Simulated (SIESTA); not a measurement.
Crystal: CrSBr.

```xyz
6
Lattice="3.5405 0.0000 0.0000 0.0000 4.7555 0.0000 0.0000 0.0000 8.3940" Properties=species:S:1:pos:R:3 pbc="T T T"
Br    1.7702    2.3777    2.8040
Br    0.0000    0.0000    5.5901
Cr    0.0000    2.3777    1.0178
Cr    1.7702    0.0000    7.3762
S     0.0000    0.0000    0.5918
S     1.7702    2.3777    7.8023
```

The cell is a database's computed one.

```yaml
Program: SIESTA 5.4.2
Task: single point
Functional: PBE
Potentials_or_basis: PseudoDojo 0.4 standard (PBE files)
Basis: DZP (energy shift 0.003 Ry; two zetas on semicore shells)
Grid_cutoff: 800 Ry
Energy_shift: 0.003 Ry
k_mesh: 8 × 6 × 3
Occupations: fermi-dirac, width 0.05 eV
Spin: collinear spin, ferromagnetic start
Starting_moments: "[0.0, 0.0, 3.0, 3.0, 0.0, 0.0] μB"
```

On this cell: pressure 0.4 GPa; largest force 0.121 eV/Å; net moment 6.00 μB per cell; site moments Br -0.01; Cr +3.21; S -0.20 μB; band gap on the k mesh 0.31 eV, direct.

The same run follows on a disturbed copy (atoms moved at random, drawn with an rms of 0.05 Å):

```
Br Cr S
1.0
     3.54046    0.00000    0.00000
     0.00000    4.75547    0.00000
     0.00000    0.00000    8.39404
Br Cr S
2 2 2
Cartesian
  1.7993 2.4058 2.8428
  0.0138 -0.0359 5.5638
  -0.0237 2.3427 1.0873
  1.7040 -0.0633 7.3498
  -0.0352 -0.0501 0.5997
  1.7857 2.3776 7.8207
```

What changes?

The energy moves by +10.7 meV/atom; pressure -0.1 GPa; largest force 0.785 eV/Å; net moment 6.00 μB per cell; site moments Br -0.01; Cr +3.24, +3.23; S -0.22 μB; band gap on the k mesh 0.26 eV, indirect (least direct gap 0.28 eV).

Forces on the atoms (eV/Å):
```
Br  -0.232 -0.073  0.275
Br  -0.269 -0.010 -0.103
Cr   0.364  0.048 -0.694
Cr   0.431  0.296  0.458
S   -0.036  0.251 -0.152
S   -0.257 -0.513  0.214
```

Stress tensor (GPa, compression positive):
```
 0.02  0.01  0.20
 0.01 -0.32  0.07
 0.20  0.07 -0.13
```

Caveats: an odd mesh through Γ misses points on the zone boundary, where band edges often lie; the basis of atomic orbitals isn't converged, which shifts pressures, moduli and gaps; only a ferromagnetic start was run, and an antiferromagnetic order may lie lower in energy.

Of two timed runs behind this (PBE single point; inputs of 6 atoms), the shorter took 4 min of wall time and the longer 4.4 min, on one thread of Intel Xeon Platinum 8488C (Sapphire Rapids). Launch command of the longer: `siesta < CrSBr.fdf > CrSBr.out 2>&1`. The hosts were shared with other jobs.
